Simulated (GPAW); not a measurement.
Set up this calculation in GPAW 26.7.0, as an ASE script.

```
Task                : relaxation of cell and atoms
Functional          : PBEsol
Potentials or basis : PAW data sets generated in the run's folder for this functional
Cutoff              : 800 eV
Basis               : pw
k mesh              : 9 × 9 × 9
Occupations         : fermi-dirac, width 0.05 eV
Spin                : collinear spin, ferromagnetic start
Starting moments    : [2.0, 0.0] μB
Maxiter             : 150
Optimizer           : BFGS
Fmax                : 0.02 eV/Å
Max steps           : 60
Convergence         : density=1e-05 forces=0.0001
```

CoO:

```
Co O
1.0
     0.00000    2.13150    2.13150
     2.13150    0.00000    2.13150
     2.13150    2.13150    0.00000
Co O
1 1
Direct
  0.00000 0.00000 0.00000
  0.50000 0.50000 0.50000
```

The input as run:

run.py

```python
from ase import Atoms
from ase.filters import FrechetCellFilter
from ase.io import write
from ase.optimize import BFGS
from gpaw import GPAW, PW, setup_paths

setup_paths.insert(0, '.')

atoms = Atoms(['Co', 'O'],
              cell=[[0.0, 2.1315, 2.1315],
                    [2.1315, 0.0, 2.1315],
                    [2.1315, 2.1315, 0.0]],
              scaled_positions=[[0.0, 0.0, 0.0],
                                [0.5, 0.5, 0.5]],
              pbc=True)
atoms.set_initial_magnetic_moments([2.0, 0.0])

calc = GPAW(mode=PW(800),
            xc='PBEsol',
            kpts={'size': (9, 9, 9), 'gamma': True},
            occupations={'name': 'fermi-dirac', 'width': 0.05},
            nbands=17,
            convergence={'density': 1e-05, 'forces': 0.0001},
            maxiter=150,
            txt='gpaw.txt')
atoms.calc = calc
opt = BFGS(FrechetCellFilter(atoms), trajectory='relax.traj', logfile='-')
done = opt.run(fmax=0.02, steps=60)
calc.write('gs.gpw')
write('result.traj', atoms)
print('Converged:', done)
print('Cell:', atoms.cell.cellpar().round(4))
print('Volume:', round(atoms.get_volume(), 4))
print(atoms.get_scaled_positions().round(5))
```

Potentials or basis: PAW data sets generated in the run's folder for this functional, pw.

The run is started by

```sh
$ gpaw-setup -f PBEsol Co O
$ OMP_NUM_THREADS=1 python run.py
```

It gave:

```json
{
 "Relaxed volume": "9.09 Å³/atom",
 "Relaxed cell": "a = 2.952 Å, b = 2.952 Å, c = 2.952 Å, α = 60.00°, β = 60.00°, γ = 60.00°",
 "Space group after relaxing (to 0.05 Å)": "Fm-3m (No. 225)",
 "Energy gained by relaxing": "18.2 meV/atom",
 "Ionic steps": "3",
 "Pressure after relaxing": "0.3 GPa",
 "Band gap on the k mesh": "none (metal or under the smearing width)",
 "Net moment": "2.76 μB per cell",
 "Site moments": "Co +2.39; O +0.22 μB"
}
```

Caveat: each step starts from the last one's moments, so a moment once lost doesn't come back; the real-space grid changes only in steps as the cell moves; a cell with one magnetic atom can't hold antiferromagnetic order, which such compounds often take; semilocal functionals often make such compounds metallic where correlation or magnetic order opens a gap, which also shifts bond lengths.

Wall time 73 s on 1 thread of Arm Neoverse V1, on a shared host, peak memory 0.22 GiB.
